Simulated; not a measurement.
## MnGaIr$_{2}$: what changed settings do

The reference input for the program (plane-wave DFT with PAW):

```yaml
crystal:
  lattice:
    - [3.06473, 0.0, 0.0]
    - [0.0, 3.06473, 0.0]
    - [0.0, 0.0, 6.076534]
  atoms:
    - { symbol: Mn, position: [0.0, 0.0, 0.5], spin: 4.0 }
    - { symbol: Ga, position: [0.0, 0.0, 0.0] }
    - { symbol: Ir, position: [0.5, 0.5, 0.248055] }
    - { symbol: Ir, position: [0.5, 0.5, 0.751945] }
basis:
  ecutwfc: 420
kpoints:
  mp_grid: { grid: [6, 6, 4] }
hamiltonian:
  xc: pbe
scf:
  occupations: { method: gaussian, width: 0.1 }
  lower_state_search: "off"
output:
  forces: true
  stress: true
  eigenvalues: true
  populations: true
magnetization:
  spin_polarized: true
```

Command:

```bash
dft run input.yaml --threads 1 --pin off --max-ram 1331MiB --backend cpu --events-out ev --progress --plain --runs-dir out
```

The run converges in 14 SCF iterations on 30 irreducible k-points: pressure -1.41 GPa, largest force 0.086 eV/Å, no gap, cell moment 4.33 μB.

The inputs are trials, many of them unsound on purpose. Their numbers show the effect of the settings and aren't properties of the material. Each trial's input is given as a difference from the reference's; energies are extrapolated to zero smearing where there is one, and pressure is positive in compression. Charged cells sit in a uniform background, and their pressures hang on that convention.

Trial 1:

```diff
 crystal:
   atoms:
-    - { symbol: Mn, position: [0.0, 0.0, 0.5], spin: 4.0 }
+    - { symbol: Mn, position: [0.0, 0.0, 0.5], spin: 3.93 }
-    - { symbol: Ir, position: [0.5, 0.5, 0.248055] }
-    - { symbol: Ir, position: [0.5, 0.5, 0.751945] }
+    - { symbol: Ir, position: [0.5, 0.5, 0.248055], spin: 0.35 }
+    - { symbol: Ir, position: [0.5, 0.5, 0.751945], spin: 0.35 }
 kpoints:
-  mp_grid: { grid: [6, 6, 4] }
+  mp_grid: { grid: [2, 2, 1] }
+  band_path: { path: [[0, 0, 0], [0.5, 0, 0], [0.5, 0.5, 0.5]], npoints: 8 }
 hamiltonian:
-  xc: pbe
+  xc: pw92
 scf:
+  eigensolver: { kind: ppcg }
+  max_iter: 75
```

The program refuses the input:

```text
Error: YAML parse error: error: line 21 column 24: unknown variant `ppcg`, expected one of auto, dense, davidson, support_functions
```

Next try, with these keys changed back:

```diff
 scf:
-  eigensolver: { kind: ppcg }
```

The run converges in 29 SCF iterations on 3 irreducible k-points: pressure -0.47 GPa, largest force 0.228 eV/Å, no gap, cell moment 5.46 μB.

Trial 2:

```diff
 crystal:
   atoms:
-    - { symbol: Mn, position: [0.0, 0.0, 0.5], spin: 4.0 }
+    - { symbol: Mn, position: [0.0, 0.0, 0.5], spin: 3.93 }
-    - { symbol: Ir, position: [0.5, 0.5, 0.248055] }
-    - { symbol: Ir, position: [0.5, 0.5, 0.751945] }
+    - { symbol: Ir, position: [0.5, 0.5, 0.248055], spin: 0.35 }
+    - { symbol: Ir, position: [0.5, 0.5, 0.751945], spin: 0.35 }
+total_charge: 0.5
 basis:
-  ecutwfc: 420
+  ecutrho_ratio: 3
 kpoints:
-  mp_grid: { grid: [6, 6, 4] }
+  mp_grid: { grid: [2, 2, 1] }
 scf:
-  occupations: { method: gaussian, width: 0.1 }
+  occupations: { method: tetrahedron_uncorrected }
 output:
-  forces: true
-  stress: true
+  forces: false
+  stress: false
```

The run converges in 20 SCF iterations on 3 irreducible k-points: no gap, cell moment 3.68 μB. It warns that the printed bands weren't solved further after the SCF; that the density cutoff lies under the recommended one.

Trial 3:

```diff
 crystal:
   atoms:
-    - { symbol: Mn, position: [0.0, 0.0, 0.5], spin: 4.0 }
+    - { symbol: Mn, position: [0.0, 0.0, 0.5], spin: 3.93 }
-    - { symbol: Ir, position: [0.5, 0.5, 0.248055] }
-    - { symbol: Ir, position: [0.5, 0.5, 0.751945] }
+    - { symbol: Ir, position: [0.5, 0.5, 0.248055], spin: 0.35 }
+    - { symbol: Ir, position: [0.5, 0.5, 0.751945], spin: 0.35 }
 basis:
-  ecutwfc: 420
+  ecutwfc: 170
 kpoints:
-  mp_grid: { grid: [6, 6, 4] }
+  mp_grid: { grid: [4, 3, 2] }
 scf:
+  convergence: { dr2_threshold: "1e-13 eV" }
```

The run converges in 23 SCF iterations on 12 irreducible k-points: energy 24.35 eV per atom above the reference, pressure -17.71 GPa (unreliable at so low a cutoff), largest force 1.402 eV/Å (unreliable too), no gap, cell moment 4.29 μB. It warns that the cutoff lies under the recommended one, 420 eV for these potentials; that the mesh lowers the symmetry.

Trial 4:

```diff
 crystal:
   atoms:
-    - { symbol: Mn, position: [0.0, 0.0, 0.5], spin: 4.0 }
+    - { symbol: Mn, position: [0.0, 0.0, 0.5], spin: 3.93 }
-    - { symbol: Ir, position: [0.5, 0.5, 0.248055] }
-    - { symbol: Ir, position: [0.5, 0.5, 0.751945] }
+    - { symbol: Ir, position: [0.5, 0.5, 0.248055], spin: 0.35 }
+    - { symbol: Ir, position: [0.5, 0.5, 0.751945], spin: 0.35 }
 basis:
-  ecutwfc: 420
+  ecutwfc: 360
 kpoints:
-  mp_grid: { grid: [6, 6, 4] }
+  mp_grid: { grid: [2, 2, 1] }
```

The run converges in 20 SCF iterations on 3 irreducible k-points: energy 1.04 eV per atom above the reference, pressure 13.65 GPa, largest force 0.315 eV/Å, no gap, cell moment 5.50 μB. It warns that the cutoff lies under the recommended one, 420 eV for these potentials.

Trial 5:

```diff
 crystal:
   atoms:
-    - { symbol: Mn, position: [0.0, 0.0, 0.5], spin: 4.0 }
+    - { symbol: Mn, position: [0.0, 0.0, 0.5], spin: 3.93 }
-    - { symbol: Ir, position: [0.5, 0.5, 0.248055] }
-    - { symbol: Ir, position: [0.5, 0.5, 0.751945] }
+    - { symbol: Ir, position: [0.5, 0.5, 0.248055], spin: 0.35 }
+    - { symbol: Ir, position: [0.5, 0.5, 0.751945], spin: 0.35 }
 kpoints:
-  mp_grid: { grid: [6, 6, 4] }
+  mp_grid: { grid: [2, 2, 1] }
 hamiltonian:
-  xc: pbe
+  xc: pbesol
 scf:
-  occupations: { method: gaussian, width: 0.1 }
+  occupations: { method: fermi_dirac, width: "100 K" }
+  mixing: { ndim: 2 }
+  initial_density: { chi_scale: 0, normalization: atom }
+  max_iter: 60
```

The run converges in 49 SCF iterations on 3 irreducible k-points: pressure 5.13 GPa, largest force 0.206 eV/Å, no gap, cell moment 5.50 μB.

Trial 6:

```diff
 crystal:
   atoms:
-    - { symbol: Mn, position: [0.0, 0.0, 0.5], spin: 4.0 }
+    - { symbol: Mn, position: [0.0, 0.0, 0.5], spin: 3.93 }
-    - { symbol: Ir, position: [0.5, 0.5, 0.248055] }
-    - { symbol: Ir, position: [0.5, 0.5, 0.751945] }
+    - { symbol: Ir, position: [0.5, 0.5, 0.248055], spin: 0.35 }
+    - { symbol: Ir, position: [0.5, 0.5, 0.751945], spin: 0.35 }
 kpoints:
-  mp_grid: { grid: [6, 6, 4] }
+  mp_grid: { grid: [1, 1, 1] }
 hamiltonian:
+  hubbard: { sites: [{ species: Ga, l: d, u: 8.0, j: 1.0 }] }
 scf:
-  occupations: { method: gaussian, width: 0.1 }
+  occupations: { method: gaussian, width: 0.044 }
```

The run converges in 25 SCF iterations on 1 irreducible k-point: pressure 1.28 GPa, largest force 0.650 eV/Å, gap on the sampled k-points 0.50 eV (the reference is a metal, so it comes from the sampling or the changed settings), cell moment 4.00 μB. Under a U the state reached may not be the lowest.

Trial 7:

```diff
 crystal:
   atoms:
-    - { symbol: Mn, position: [0.0, 0.0, 0.5], spin: 4.0 }
+    - { symbol: Mn, position: [0.0, 0.0, 0.5], spin: 3.93 }
-    - { symbol: Ir, position: [0.5, 0.5, 0.248055] }
-    - { symbol: Ir, position: [0.5, 0.5, 0.751945] }
+    - { symbol: Ir, position: [0.5, 0.5, 0.248055], spin: 0.35 }
+    - { symbol: Ir, position: [0.5, 0.5, 0.751945], spin: 0.35 }
 kpoints:
-  mp_grid: { grid: [6, 6, 4] }
+  mp_grid: { kspacing: 0.97 }
```

The run converges in 18 SCF iterations on 6 irreducible k-points: energy 36.6 meV per atom below the reference, pressure -2.55 GPa, largest force 0.367 eV/Å, cell moment 4.00 μB.

Trial 8:

```diff
 crystal:
   atoms:
-    - { symbol: Mn, position: [0.0, 0.0, 0.5], spin: 4.0 }
+    - { symbol: Mn, position: [0.0, 0.0, 0.5], spin: 0.5 }
-    - { symbol: Ir, position: [0.5, 0.5, 0.248055] }
-    - { symbol: Ir, position: [0.5, 0.5, 0.751945] }
+    - { symbol: Ir, position: [0.5, 0.5, 0.248055], spin: 0.5 }
+    - { symbol: Ir, position: [0.5, 0.5, 0.751945], spin: 0.5 }
 basis:
-  ecutwfc: 420
+  ecutwfc: 220
 kpoints:
-  mp_grid: { grid: [6, 6, 4] }
+  mp_grid: { grid: [4, 1, 3] }
 hamiltonian:
-  xc: pbe
+  xc: pbesol
 scf:
-  occupations: { method: gaussian, width: 0.1 }
+  occupations: { method: explicit }
+  n_extra_bands: 20
+  max_iter: 30
+  convergence: { dr2_threshold: "1e-7 eV" }
```

The program refuses the input:

```text
Error: invalid value for `scf.occupations.values`: required for method: explicit
```

Next try, with these keys changed back:

```diff
 scf:
-  occupations: { method: explicit }
+  occupations: { method: gaussian, width: 0.1 }
```

The run converges in 27 SCF iterations on 6 irreducible k-points: pressure -5.94 GPa (unreliable at so low a cutoff), largest force 0.510 eV/Å (unreliable too), no gap, cell moment 4.00 μB. It warns that the cutoff lies under the recommended one, 420 eV for these potentials; that the SCF threshold is loose for the stress; that the mesh lowers the symmetry.

Time and hardware: 9 of the runs behind this (inputs of 4 atoms) took 4.7 to 23 s of wall time each (median 8.4 s), on one thread (processor not recorded). Of these: PBE single point (5 runs), 4.7 to 23 s each; PBEsol single point (2 runs), 5.8 to 9.3 s each; PBE+U single point, 9 s. This isn't a like-for-like benchmark. The program was a development build.
